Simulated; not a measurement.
# GdP (Fm-3m): a series of runs

Runs on GdP. Level: PBEsol. Tasks: band structure, projected density of states.

Program: an electronic-structure code. These are calculated values, not measurements. Logs are shortened: lines on timing, memory, paths and dates and some standing lists are left out, and cuts for length are marked.

**1. Starting point**

It takes space group Fm-3m (No. 225, cubic). Conventional cell: a = 5.740 Å, b = 5.740 Å, c = 5.740 Å, α = 90.00°, β = 90.00°, γ = 90.00°. Gd (site symmetry m-3m) is surrounded by 6 P at 2.87 Å. P (site symmetry m-3m) has 6 Gd at 2.87 Å as nearest neighbours.

The cell comes from a database or a generator and needn't be the stable form of this composition.

**2. Band structure, PBEsol, collinear spin, ferromagnetic start**

input.yaml

```yaml
crystal:
  lattice:
    - [0.0, 2.8699375197, 2.8699375197]
    - [2.8699375197, 0.0, 2.8699375197]
    - [2.8699375197, 2.8699375197, 0.0]
  atoms:
    - { symbol: Gd, position: [0.0, 0.0, 0.0], spin: 7.0 }
    - { symbol: P, position: [0.5, 0.5, 0.5] }
hamiltonian:
  xc: pbesol
  pseudopotentials: { kind: paw }
magnetization:
  spin_polarized: true
kpoints:
  mp_grid: { grid: [8, 8, 8] }
  band_path:
    path:
      - [[0.0, 0.0, 0.0], [0.5, 0.0, 0.5], [0.5, 0.25, 0.75], [0.375, 0.375, 0.75], [0.0, 0.0, 0.0], [0.5, 0.5, 0.5], [0.625, 0.25, 0.625], [0.5, 0.25, 0.75], [0.5, 0.5, 0.5], [0.375, 0.375, 0.75]]
      - [[0.625, 0.25, 0.625], [0.5, 0.0, 0.5]]
    npoints: 14
scf:
  occupations: { method: fermi_dirac, width: 0.05 }
  n_extra_bands: 6
output:
  forces: true
  stress: true
  eigenvalues: true
  fatbands: true
  write_density: true
  write_potential: true
  elf: true
  volumetric_format: npy
```

Potentials or basis: built-in PAW.

Run with:

```sh
dft run input.yaml --threads 2 --pin off --max-ram 5632MiB --backend cpu --events-out ev --progress --plain --runs-dir out
```

Log:

```text
Warning: the band count 18 (scf.n_extra_bands) hosts the net moment |M| = 7.0000 μB (N_el = 23) but caps the reachable moment at 2·n_bands − N_el = 13.0000 μB, below the 19 bands that the automatic rule leaves for it — a moment growing past the seed, or the majority channel's smearing tail, pins there with fewer empty majority states than that count leaves; raise or omit scf.n_extra_bands unless the cap is intended
Warning: RAYON_NUM_THREADS=2 ignored (pool sized by the plan → 2); use --threads N
Gd: projections on atomic orbitals take those of the free atom [Kr 4d10] 4f7 5s2 5p6 5d1 6s2, of charge +0.00 (hamiltonian.pseudopotentials.projection_atoms); the dataset's partial waves leave at most 2.5e-4 of an orbital's norm unspanned inside its sphere
scf.n_extra_bands = 6 over 12 filled bands (N_el = 23.0): the run solves 18 bands
Engine: dft, x86_64-unknown-linux-gnu
Pseudopotentials: kind: paw
Pseudopotential: Gd, paw, valence charge 18, recommended cutoff 420 eV (normal), Gd.paw
Pseudopotential: P, paw, valence charge 5, recommended cutoff 420 eV (normal), P.paw
Functional definition: PBEsol
  exchange = pbesol_x
  correlation = pbesol_c
Crystal: 2 atoms, lattice volume = 47.277 Å³
Basis set: ecut = 420 eV, 941 PW (Γ), exchange–correlation on 60×60×60 points (8 copies of the dense FFT grid, shifted against one another)
Bands: 18, of which v1, the nominal top of the filled ones, is band 12 counted from 1 (11 counted from 0)
Symmetry: 48 space group operations
Space group: Fm-3m (ITA 225), of the structure as read, at distance tolerance 3.6e-5 Å
Magnetic group: BNS 225.116 (UNI 1618), of the structure as read, at distance tolerance 3.6e-5 Å
k-points: 29 of 512
Non-local potential: Gd, projectors of the file, l = 0: 3, l = 1: 2, l = 2: 2, l = 3: 3
Non-local potential: P, projectors of the file, l = 0: 2, l = 1: 2, l = 2: 2
PAW form: soft (Blöchl's): semilocal exchange-correlation on the pseudo side does not see the compensation charge
PAW frozen core: Gd, regenerated for the run's functional, and the local potential with it (the file was generated under x = pbe(κ = 0.804, μ = 0.2195149727645171), c = pbe(β = 0.06672455060314922))
PAW frozen core: P, regenerated for the run's functional, and the local potential with it (the file was generated under x = pbe(κ = 0.804, μ = 0.2195149727645171), c = pbe(β = 0.06672455060314922))
PAW one-centre angular grid: Gd, 590 points (default); XC on 64 Gauss nodes
PAW one-centre angular grid: P, 110 points (default); XC on 64 Gauss nodes
Initial density: superposition of atomic densities (chi_scale 0.1, normalization cell, long waves kept (reshape's long-wave potential 0.00 eV rms))
Starting moments: Σ|m| = 7 μB on 1 of 2 sites
Initial wavefunctions: pseudopotential atomic-orbital guess
Functional: x = pbesol(κ = 0.804, μ = 0.12345679012345678), c = pbesol(β = 0.046)
iter 1 solved again at ethr=1.22e-3 eV; its pass at ethr=3.10e-3 eV (dr2=2.80e-1 eV) is discarded
SCF iter   1: F=—  HF=-9970.930316 eV  |F-HF|=—  |Δ(HF+E_count)|=         —  Δρ=2.82e-2 (↑1.68e-2 ↓2.82e-2)  dr2=2.81e-1  dr2_m=1.56e-1  M=6.983 μB ∫|m|=7.012 μB  β_m=0.30  ethr=1.22e-3  ⟨swp⟩=1.0  Hψ=6557  notcnv=0
Mixer restart at iter 1: flushing history
preconditioner: auto → none  [insulator: Δε(μ)=0.202 eV  Ē_g=10.639 eV  σ=0.050 eV  W_gap=0.73  n_scr=14 (ndim 8)  ℏωp=24.7 eV  f_vac=0.000  D(μ)=0.28/eV (n_scr^D=0)  ε∞_Penn≈6.4]
SCF iter   2: F=—  HF=-9971.020190 eV  |F-HF|=—  |Δ(HF+E_count)|=   8.99e-2  Δρ=2.11e-2 (↑1.30e-2 ↓2.11e-2)  dr2=9.24e-2  dr2_m=9.60e-2  M=6.984 μB ∫|m|=7.028 μB  β_m=0.65  ethr=1.22e-3  ⟨swp⟩=2.3  Hψ=1512  notcnv=0
SCF iter   3: F=—  HF=-9971.236698 eV  |F-HF|=—  |Δ(HF+E_count)|=   2.17e-1  Δρ=1.14e-2 (↑4.06e-3 ↓1.14e-2)  dr2=1.62e-1  dr2_m=9.92e-3  M=6.994 μB ∫|m|=7.093 μB  β_m=0.56  ethr=4.02e-4  ⟨swp⟩=2.3  Hψ=1999  notcnv=0
SCF iter   4: F=—  HF=-9971.265170 eV  |F-HF|=—  |Δ(HF+E_count)|=   2.85e-2  Δρ=2.73e-3 (↑2.73e-3 ↓1.45e-3)  dr2=2.50e-3  dr2_m=1.41e-3  M=6.983 μB ∫|m|=7.104 μB  β_m=0.58  ethr=4.02e-4  ⟨swp⟩=3.2  Hψ=2443  notcnv=0
SCF iter   5: F=—  HF=-9971.271614 eV  |F-HF|=—  |Δ(HF+E_count)|=   6.44e-3  Δρ=8.95e-4 (↑7.82e-4 ↓8.95e-4)  dr2=1.01e-3  dr2_m=6.48e-5  M=6.982 μB ∫|m|=7.119 μB  β_m=0.65  ethr=1.09e-5  ⟨swp⟩=2.1  Hψ=2310  notcnv=0
SCF iter   6: F=—  HF=-9971.273435 eV  |F-HF|=—  |Δ(HF+E_count)|=   1.82e-3  Δρ=3.83e-4 (↑1.18e-4 ↓3.83e-4)  dr2=7.57e-5  dr2_m=1.72e-5  M=6.981 μB ∫|m|=7.125 μB  β_m=0.73  ethr=4.38e-6  ⟨swp⟩=2.1  Hψ=1794  notcnv=0
SCF iter   7: F=—  HF=-9971.273724 eV  |F-HF|=—  |Δ(HF+E_count)|=         —  Δρ=3.59e-5 (↑3.00e-5 ↓3.59e-5)  dr2=1.10e-7  dr2_m=3.69e-7  M=6.981 μB ∫|m|=7.129 μB  β_m=0.73  ethr=3.29e-7  ⟨swp⟩=2.0  Hψ=1787  notcnv=0
Mixer restart at iter 7: flushing history
SCF iter   8: F=—  HF=-9971.273725 eV  |F-HF|=—  |Δ(HF+E_count)|=   1.19e-6  Δρ=1.67e-5 (↑1.17e-5 ↓1.67e-5)  dr2=4.33e-8  dr2_m=6.97e-8  M=6.981 μB ∫|m|=7.129 μB  β_m=0.86  ethr=4.78e-10  ⟨swp⟩=2.8  Hψ=1928  notcnv=0
SCF iter   9: F=-9971.273725 eV  HF=-9971.273725 eV  |F-HF|=7.09e-8  |Δ(HF+E_count)|=   4.31e-7  Δρ=8.41e-6 (↑8.41e-6 ↓3.18e-6)  dr2=5.90e-8  dr2_m=9.76e-9  M=6.981 μB ∫|m|=7.129 μB  ethr=1.88e-10  ⟨swp⟩=8.5  Hψ=7976  notcnv=0
SCF 1 converged in 9 iterations: F = -9971.273725 eV  dr2 = 5.90e-8
  Residual-converged pass: ⟨swp⟩=1.1  Hψ=1279  notcnv=0  max |occ|·‖R‖ = 7.0e-9 eV (tolerance 1.0e-8 eV)  dr2=5.90e-8  dr2_m=9.76e-9  dr2_onsite=6.91e-8  max |Δocc| = 1.8e-12
NSCF: frozen V_eff on 142 k-points
SCF converged after 9 iterations
Magnetization: 6.9809 μB (14.9905 up, 8.0095 down)
Absolute magnetization: 7.1292 μB (∫|ρ↑−ρ↓|, with the PAW one-centre terms)
Spin contamination: 0.0306 ħ² per cell (⟨S²⟩ above its minimum at these occupations)
Per-site moments (μB) at R_I (Å): [(6.931519019164393, 1.18384922687625), (-0.07157801997814493, 1.18384922687625)]
Free energy (F): -9971.273725 eV
Harris-Foulkes:  -9971.273725 eV  (|F-HF|=7.09e-8)
Internal energy: -9971.272384 eV  (E = F + TS)
E sigma→0 (E₀):  -9971.273055 eV
Entropy (-TS):   -0.001341 eV (-0.671 meV/atom)
Fermi energy:    10.787659 eV
--- Per-component energies (eV) ---
  E_band       = -19.180092
  E_kinetic    = 473.506016
  E_local      = -2256.136083  (includes V_loc(G=0)·N_el)
  E_nonlocal   = 325.553696
  E_hartree    = 932.606586
  E_xc         = -293.483891
  E_vxc        = -314.159787  (∫ρ·V_xc dr)
  E_paw        = -6900.872948  (= ΣΔE_a)
  E_vpaw       = -113.147993  (= ΣTr[D̂ρ^β])
  E_aug_tail   = 0.000003  (compensation charges beyond the density's cutoff)
  E_ewald      = -2253.153029
  E_core_change = 0.707267  (= ΣΔE_core)
  E_smearing   = -0.001341  (= −TS)
  E_closure    = -0.000000  (closes the sum)
  Σ components = -9971.273725   (vs F -9971.273725, Δ=0.00e0)
--- Forces (eV/Å), atoms counted from 1 ---
  atom   1  Gd    -0.00000000     0.00000000    -0.00000000
  atom   2  P      0.00000000    -0.00000000    -0.00000000
  max |Σ_I F_I| component: 4.24e-30 eV/Å
--- Stress (GPa, compression-positive) ---
       -3.582033      -0.000000       0.000000
       -0.000000      -3.582033       0.000000
        0.000000       0.000000      -3.582033
  P = ⅓ Tr σ = -3.5820 GPa (-35.820 kbar)
--- Band table (eV; the first three rows and the last of 58) ---
  k-point 0 ↑: bands = ["-33.6231", "-10.9425", "-10.9425", "-10.9425", "0.6213", "6.7236", "6.7236", "6.7236", "6.7787", "6.8623", "6.8623", "6.8623", "11.5401", "11.5401", "11.5401", "12.1213", "12.1213", "12.1213"]
  k-point 1 ↑: bands = ["-33.6210", "-10.9873", "-10.9468", "-10.9468", "0.8196", "6.7148", "6.7362", "6.7362", "6.7837", "6.8531", "6.8531", "6.8627", "10.2496", "10.6345", "10.6345", "12.4605", "12.4605", "12.6291"]
  k-point 2 ↑: bands = ["-33.6161", "-11.0929", "-10.9571", "-10.9571", "1.3442", "6.6931", "6.7719", "6.7719", "6.7964", "6.8329", "6.8329", "6.8636", "8.6266", "9.6397", "9.6397", "13.0561", "13.2053", "13.2053"]
  k-point 28 ↓: bands = ["-30.5594", "-8.9341", "-8.9341", "-8.8564", "1.9213", "8.6594", "9.0161", "9.0161", "11.8358", "11.8358", "11.9750", "11.9750", "12.0114", "12.0257", "12.1170", "14.3811", "14.3811", "15.5129"]
```

Run time: 7.6 s. Hardware: 2 threads of AMD EPYC 7R43 (Zen 3), shared host; peak memory 0.43 GiB.

What came out:

```
Free energy            : -9971.2737 eV
Pressure               : -3.6 GPa
Band gap on the k mesh : none (metal or under the smearing width)
Net moment             : 6.98 μB per cell
Absolute moment        : 7.13 μB per cell
Site moments           : Gd +6.93; P -0.07 μB
```

Levels at the corners of the path, in eV from the Fermi level:
Spin up:
```tsv
point	band 11	band 12	band 13	band 14	band 15	band 16	band 17	band 18
Γ	-3.93	-3.93	0.75	0.75	0.75	1.33	1.33	1.33
X	-3.95	-3.95	-2.24	-0.61	-0.28	-0.28	3.29	4.42
W	-3.95	-3.92	-2.11	-2.01	-2.01	2.91	2.91	4.02
K	-3.94	-3.93	-2.43	-2.17	-1.23	1.39	4.39	4.74
Γ	-3.93	-3.93	0.75	0.75	0.75	1.33	1.33	1.33
L	-3.94	-3.92	-3.90	-2.03	-2.03	4.11	4.11	4.18
U	-3.94	-3.93	-2.43	-2.17	-1.23	1.39	4.39	4.74
W	-3.95	-3.92	-2.11	-2.01	-2.01	2.91	2.91	4.02
L	-3.94	-3.92	-3.90	-2.03	-2.03	4.11	4.11	4.18
K	-3.94	-3.93	-2.43	-2.17	-1.23	1.39	4.39	4.74
U	-3.94	-3.93	-2.43	-2.17	-1.23	1.39	4.39	4.74
X	-3.95	-3.95	-2.24	-0.61	-0.28	-0.28	3.29	4.42
```
Spin down:
| point | band 4 | band 5 | band 6 | band 7 | band 8 | band 9 | band 10 | band 11 | band 12 | band 13 |
| --- | --- | --- | --- | --- | --- | --- | --- | --- | --- | --- |
| Γ | -19.50 | -10.11 | -0.22 | -0.22 | -0.22 | 1.05 | 1.28 | 1.28 | 1.28 | 1.93 |
| X | -19.62 | -9.22 | -1.96 | -0.64 | -0.64 | -0.16 | 1.16 | 1.18 | 1.21 | 1.21 |
| W | -19.64 | -8.87 | -2.13 | -1.77 | -1.77 | 1.05 | 1.05 | 1.19 | 1.19 | 1.22 |
| K | -19.59 | -8.90 | -2.30 | -1.90 | -1.24 | 0.85 | 1.15 | 1.15 | 1.20 | 1.21 |
| Γ | -19.50 | -10.11 | -0.22 | -0.22 | -0.22 | 1.05 | 1.28 | 1.28 | 1.28 | 1.93 |
| L | -19.53 | -8.38 | -3.96 | -1.84 | -1.84 | 1.01 | 1.10 | 1.10 | 1.21 | 1.21 |
| U | -19.59 | -8.90 | -2.30 | -1.90 | -1.24 | 0.85 | 1.15 | 1.15 | 1.20 | 1.21 |
| W | -19.64 | -8.87 | -2.13 | -1.77 | -1.77 | 1.05 | 1.05 | 1.19 | 1.19 | 1.22 |
| L | -19.53 | -8.38 | -3.96 | -1.84 | -1.84 | 1.01 | 1.10 | 1.10 | 1.21 | 1.21 |
| K | -19.59 | -8.90 | -2.30 | -1.90 | -1.24 | 0.85 | 1.15 | 1.15 | 1.20 | 1.21 |
| U | -19.59 | -8.90 | -2.30 | -1.90 | -1.24 | 0.85 | 1.15 | 1.15 | 1.20 | 1.21 |
| X | -19.62 | -9.22 | -1.96 | -0.64 | -0.64 | -0.16 | 1.16 | 1.18 | 1.21 | 1.21 |

Caveat: spin-orbit coupling is left out, which moves the levels of the heavy elements; a cell with one magnetic atom can't hold antiferromagnetic order, which such compounds often take; without U or exact exchange the f levels are misplaced, which can shift volumes; the PAW data sets come from PBE, with cores solved anew for the run's functional, which leaves a small shift of forces and pressure.

(Part 1 of 2 ends here.)
